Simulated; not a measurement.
## IrOsRu: what symmetry allows forces and stress to be

```
CELL_PARAMETERS angstrom
2.68324 0.00000 0.00000
-1.34162 2.32375 0.00000
0.00000 0.00000 6.96621
ATOMIC_POSITIONS crystal
Ru 0.33333 0.66667 0.70619
Os 0.66667 0.33333 0.33969
Ir 0.00000 0.00000 0.95413
```

Theory: DFT PBEsol, scalar-relativistic, plane waves, PAW.

Settings: cutoff 420 eV, Γ-centred mesh 18×18×6 on the computed 3-atom cell, Gaussian smearing of 0.10 eV; no spin polarisation.

This distorted cell has space group P3m1, with 6 operations.

**Question.** Without a calculation: in which directions can each atom feel a force?

**Answer.** A force must be left unchanged by every operation that keeps its atom in place, so it lies in the space that those operations leave fixed. Atoms that the group maps onto each other feel forces of one size.
| atom | site symmetry | operations at the site | equivalent to atom | allowed force (Cartesian) |
| --- | --- | --- | --- | --- |
| Ru1 | 3m. | 6 | 1 | along (0.00, 0.00, 1.00) |
| Os2 | 3m. | 6 | 2 | along (0.00, 0.00, 1.00) |
| Ir3 | 3m. | 6 | 3 | along (0.00, 0.00, 1.00) |

That leaves 3 independent force components of 9, tied by 1 condition that the forces sum to zero, so 2 remain. A relaxation in this cell that keeps the symmetry moves the atoms in these directions alone.

**Question.** And the stress tensor?

**Answer.** It must be invariant under the point group, which leaves 2 independent components: yz, xz, xy vanish; xx = yy.

**Question.** Do the computed values obey this?

**Answer.** Yes. Forces (eV/Å):
```
Ru1   0.000   0.000 -10.428
Os2   0.000   0.000   0.021
Ir3   0.000   0.000  10.407
```

Stress (GPa, compression positive, xx yy zz yz xz xy): 12.96 12.96 30.21 0.00 0.00 0.00. The program imposes the same operations on density, forces and stress, so this confirms the analysis and is no independent test of the calculation.

Spin–orbit coupling is left out, which can shift energies with elements as heavy as these.

Cost: the PBEsol single point behind this (3 atoms in its input) needed 11 s (wall time) on one thread (processor not recorded). The command was `dft run input.yaml --threads 1 --pin off --max-ram 1331MiB --backend cpu --events-out ev --progress --plain --runs-dir out`. The program was a development build.
